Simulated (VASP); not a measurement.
# SnSe2 (P-3m1) in VASP: notebook, part 2 of 2

VASP 6.6.1.

## Step 4: Single point, PBE, spin-orbit coupling, no magnetisation

Input file INCAR:

```
  PREC = Accurate
  ENCUT = 400
  EDIFF = 1E-7
  ISMEAR = 0
  SIGMA = 0.02
  LREAL = F
  LASPH = T
  NELM = 100
  ALGO = Normal
  ISIF = 2
  LWAVE = F
  LCHARG = F
  MAGMOM = 0 0 0 0 0 0 0 0 0
  LORBIT = 11
  LSORBIT = T
  GGA_COMPAT = F
  GGA = PE
  NBANDS = 42
```

Input file KPOINTS:

```
Automatic mesh
0
Gamma
  10 10 6
```

Input file POSCAR:

```
SnSe2
1.0
    3.8110000000      0.0000000000      0.0000000000
   -1.9055000000      3.3004228138      0.0000000000
    0.0000000000      0.0000000000      6.1360000000
Sn Se
1 2
Direct
    0.0000000000      0.0000000000      0.0000000000
    0.6666666667      0.3333333333      0.7510000000
    0.3333333333      0.6666666667      0.2490000000
```

Potentials or basis: VASP PAW PBE potentials, release 64 (Sn_d, Se).

Started as:

```bash
> cat potpaw_PBE.64/Sn_d/POTCAR potpaw_PBE.64/Se/POTCAR > POTCAR
> mpirun -np 1 vasp_ncl > vasp.out
```

OUTCAR:

```text
PREC = Accurate
   ENCUT = 400
   EDIFF = 1E-7
   ISMEAR = 0
   LREAL = F
   LASPH = T
   NELM = 100
   ISIF = 2
   LORBIT = 11
   LSORBIT = T
   GGA = PE

 Found     72 irreducible k-points:

 Following reciprocal coordinates:
            Coordinates               Weight
  0.000000  0.000000  0.000000      1.000000
  0.100000 -0.000000  0.000000      6.000000
  0.200000 -0.000000  0.000000      6.000000
  0.300000  0.000000  0.000000      6.000000
  0.400000 -0.000000  0.000000      6.000000
  0.500000 -0.000000  0.000000      3.000000
   k-points           NKPTS =     72   k-points in BZ     NKDIM =     72   number of bands    NBANDS=     42
   number of dos      NEDOS =    301   number of ions     NIONS =      3
   total plane-waves  NPLWV =  31360
   dimension x,y,z NGX =    28 NGY =   28 NGZ =   40
   dimension x,y,z NGXF=    56 NGYF=   56 NGZF=   80
   ions per type =               1   2
   NGX,Y,Z   is equivalent  to a cutoff of  12.21, 12.21, 10.84 a.u.
   NGXF,Y,Z  is equivalent  to a cutoff of  24.43, 24.43, 21.67 a.u.
 SYSTEM =  unknown system
   PREC   = accura    normal or accurate (medium, high low for compatibility)
   ISTART =      0    job   : 0-new  1-cont  2-samecut
   ICHARG =      2    charge: 1-file 2-atom 10-const
   ISPIN  =      1    spin polarized calculation?
   LNONCOLLINEAR =      T non collinear calculations
   LSORBIT =      T    spin-orbit coupling
   LASPH  =      T    aspherical Exc in radial PAW
   ENCUT  =  400.0 eV  29.40 Ry    5.42 a.u.   6.21  6.21 10.01*2*pi/ulx,y,z
   NELM   =    100;   NELMIN=  2; NELMDL= -5     # of ELM steps
   EDIFF  = 0.1E-06   stopping-criterion for ELM
   LREAL  =      F    real-space projection
   EDIFFG = 0.1E-05   stopping-criterion for IOM
   NSW    =      0    number of steps for IOM
   IBRION =     -1    ionic relax: 0-MD 1-quasi-New 2-CG
   NFREE  =      0    steps in history (QN), initial steepest desc. (CG)
   ISIF   =      2    stress and relaxation
   ISYM   =      2    0-nonsym 1-usesym 2-fastsym
   POTIM  = 0.5000    time-step for ionic-motion
   TEBEG  =    0.0;   TEEND  =   0.0 temperature during run
   PSTRESS=    0.0 pullay stress
   NELECT =      26.0000    total number of electrons
[... 321 lines left out ...]
      0.00000      0.00000      0.00000        -0.000000      0.000000      0.000000
      1.90550      1.10014      4.60814         0.000000      0.000000     -0.810811
     -0.00000      2.20028      1.52786        -0.000000     -0.000000      0.810811
 -----------------------------------------------------------------------------------
    total drift:                                0.000000      0.000000     -0.000000

  FREE ENERGIE OF THE ION-ELECTRON SYSTEM (eV)
  ---------------------------------------------------
  free  energy   TOTEN  =       -11.8372052863 eV

  energy  without entropy=      -11.8372052863  energy(sigma->0) =      -11.83720529

 Spin-Orbit-Coupling matrix elements

 Ion:    1  E_soc:     -0.0908232
 l=   1
     0.0000000    -0.0091343    -0.0090642
    -0.0091343     0.0000000    -0.0091343
    -0.0090642    -0.0091343     0.0000000
 l=   2
     0.0000000    -0.0011969     0.0000000    -0.0011969    -0.0048273
    -0.0011969     0.0000000    -0.0036353    -0.0011934    -0.0011969
     0.0000000    -0.0036353     0.0000000    -0.0036353     0.0000000
    -0.0011969    -0.0011934    -0.0036353     0.0000000    -0.0011969
    -0.0048273    -0.0011969     0.0000000    -0.0011969     0.0000000
 l=   3
     0.0000000     0.0000000     0.0000000     0.0000000     0.0000000     0.0000000     0.0000000
     0.0000000     0.0000000     0.0000000     0.0000000     0.0000000     0.0000000     0.0000000
     0.0000000     0.0000000     0.0000000     0.0000000     0.0000000     0.0000000     0.0000000
     0.0000000     0.0000000     0.0000000     0.0000000     0.0000000     0.0000000     0.0000000
[... 29 lines left out ...]
 l=   2
     0.0000000    -0.0000002     0.0000000    -0.0000002    -0.0000027
    -0.0000002     0.0000000     0.0000019     0.0000039    -0.0000002
     0.0000000     0.0000019     0.0000000     0.0000019     0.0000000
    -0.0000002     0.0000039     0.0000019     0.0000000    -0.0000002
    -0.0000027    -0.0000002     0.0000000    -0.0000002     0.0000000
 l=   3
     0.0000000     0.0000000     0.0000000     0.0000000     0.0000000     0.0000000     0.0000000
     0.0000000     0.0000000     0.0000000     0.0000000     0.0000000     0.0000000     0.0000000
     0.0000000     0.0000000     0.0000000     0.0000000     0.0000000     0.0000000     0.0000000
     0.0000000     0.0000000     0.0000000     0.0000000     0.0000000     0.0000000     0.0000000
     0.0000000     0.0000000     0.0000000     0.0000000     0.0000000     0.0000000     0.0000000
     0.0000000     0.0000000     0.0000000     0.0000000     0.0000000     0.0000000     0.0000000
     0.0000000     0.0000000     0.0000000     0.0000000     0.0000000     0.0000000     0.0000000

 total charge

# of ion       s       p       d       tot
------------------------------------------
    1        1.053   1.063  10.116  12.233
    2        1.484   2.334   0.030   3.848
    3        1.484   2.334   0.030   3.848
--------------------------------------------------
tot          4.021   5.732  10.176  19.929

 magnetization (x)

# of ion       s       p       d       tot
------------------------------------------
    1        0.000  -0.000   0.000  -0.000
    2        0.000  -0.000   0.000  -0.000
    3        0.000   0.000  -0.000   0.000
--------------------------------------------------
tot          0.000  -0.000  -0.000   0.000

 magnetization (y)

# of ion       s       p       d       tot
------------------------------------------
    1        0.000   0.000   0.000   0.000
    2        0.000   0.000   0.000   0.000
    3        0.000   0.000   0.000   0.000
--------------------------------------------------
tot          0.000   0.000   0.000   0.000

 magnetization (z)

# of ion       s       p       d       tot
------------------------------------------
    1       -0.000   0.000   0.000  -0.000
    2        0.000   0.000   0.000   0.000
    3        0.000   0.000   0.000   0.000
--------------------------------------------------
tot         -0.000   0.000   0.000  -0.000
```

OSZICAR:

```text
N       E                     dE             d eps       ncg     rms          rms(c)
DAV:   1     0.228203479153E+03    0.22820E+03   -0.97338E+03  6508   0.122E+03
DAV:   2     0.236202310789E+02   -0.20458E+03   -0.19237E+03  6208   0.374E+02
DAV:   3    -0.104449358707E+02   -0.34065E+02   -0.33165E+02  7184   0.134E+02
DAV:   4    -0.120697594928E+02   -0.16248E+01   -0.16164E+01  7270   0.327E+01
DAV:   5    -0.121090755194E+02   -0.39316E-01   -0.39304E-01  8570   0.519E+00    0.531E+00
DAV:   6    -0.118565699203E+02    0.25251E+00   -0.28499E-01  8768   0.709E+00    0.341E+00
DAV:   7    -0.118367531213E+02    0.19817E-01   -0.15507E-01  7428   0.245E+00    0.128E+00
DAV:   8    -0.118366386364E+02    0.11448E-03   -0.82297E-03  7894   0.866E-01    0.639E-01
DAV:   9    -0.118369687932E+02   -0.33016E-03   -0.14623E-03  7494   0.335E-01    0.161E-01
DAV:  10    -0.118371631488E+02   -0.19436E-03   -0.27092E-04  7330   0.189E-01    0.514E-02
DAV:  11    -0.118371905686E+02   -0.27420E-04   -0.85405E-05  7044   0.584E-02    0.187E-02
DAV:  12    -0.118372046863E+02   -0.14118E-04   -0.20627E-05  6416   0.280E-02    0.685E-03
DAV:  13    -0.118372052393E+02   -0.55302E-06   -0.11869E-06  7726   0.724E-03    0.306E-03
DAV:  14    -0.118372052863E+02   -0.47019E-07   -0.84111E-08  5472   0.265E-03
   1 F= -.11837205E+02 E0= -.11837205E+02  d E =-.401584E-20  mag=     0.0000     0.0000    -0.0000
```

stdout:

```text
POSCAR found type information on POSCAR SnSe
 POSCAR found :  2 types and       3 ions
 scaLAPACK will be used
 LDA part: xc-table for (Slater+PW92), standard interpolation
 POSCAR, INCAR and KPOINTS ok, starting setup
 FFT: planning ... GRIDC
 FFT: planning ... GRID_SOFT
 FFT: planning ... GRID
 WAVECAR not read
 entering main loop
```

The run converged, but some of its settings lie outside the range that counts as converged, so its numbers aren't taken as properties of the crystal.

Results:

| Property | Result |
| --- | --- |
| Free energy | -11.8372 eV |
| Pressure | 5.6 GPa |
| Largest force | 0.811 eV/Å |
| Valence electrons inside the program's atomic spheres | Sn 12.23; Se 3.85 |

Caveat: this functional lacks dispersion, which binds the layers, so the pressure and a relaxed spacing across them are unreliable.

## Step 5: Single point, PBE, spin-orbit coupling, no magnetisation

INCAR, as its differences from that of step 4:

```diff
@@ -1,3 +1,3 @@
   PREC = Accurate
-  ENCUT = 400
+  ENCUT = 280
   EDIFF = 1E-7
```

Input file KPOINTS:

```
Automatic mesh
0
Gamma
  5 5 3
```

POSCAR is that of step 4.

Started as:

```bash
> cat potpaw_PBE.64/Sn_d/POTCAR potpaw_PBE.64/Se/POTCAR > POTCAR
> mpirun -np 1 vasp_ncl > vasp.out
```

These settings aren't checked as converged: the numbers below hold their error.

Results:

```
Free energy                                           : -11.7977 eV
Pressure                                              : 5.7 GPa
Largest force                                         : 0.768 eV/Å
Valence electrons inside the program's atomic spheres : Sn 12.22; Se 3.85
```

Caveat: the k mesh is coarse (spacing up to 0.38 Å⁻¹), so the values aren't converged; the cutoff is under 1.25 times the usual one of these potentials, so pressure, stress and relaxed cells hold a basis-set (Pulay) error; this functional lacks dispersion, which binds the layers, so the pressure and a relaxed spacing across them are unreliable.

## Step 6: Single point, PBE, spin-orbit coupling, no magnetisation

INCAR, as its differences from that of step 5:

```diff
@@ -1,3 +1,3 @@
   PREC = Accurate
-  ENCUT = 280
+  ENCUT = 400
   EDIFF = 1E-7
```

Input file KPOINTS:

```
Automatic mesh
0
Gamma
  4 4 2
```

POSCAR is that of step 5.

Potentials or basis: VASP PAW PBE potentials, release 64 (Sn_d, Se).

Started as:

```bash
> cat potpaw_PBE.64/Sn_d/POTCAR potpaw_PBE.64/Se/POTCAR > POTCAR
> mpirun -np 1 vasp_ncl > vasp.out
```

The run converged, but some of its settings lie outside the range that counts as converged, so its numbers aren't taken as properties of the crystal.

What came out:

| Quantity | Value |
| --- | --- |
| Free energy | -11.7445 eV |
| Pressure | 6.0 GPa |
| Largest force | 0.766 eV/Å |
| Valence electrons inside the program's atomic spheres | Sn 12.23; Se 3.85 |

Caveat: the k mesh is coarse (spacing up to 0.51 Å⁻¹), so the values aren't converged; this functional lacks dispersion, which binds the layers, so the pressure and a relaxed spacing across them are unreliable.
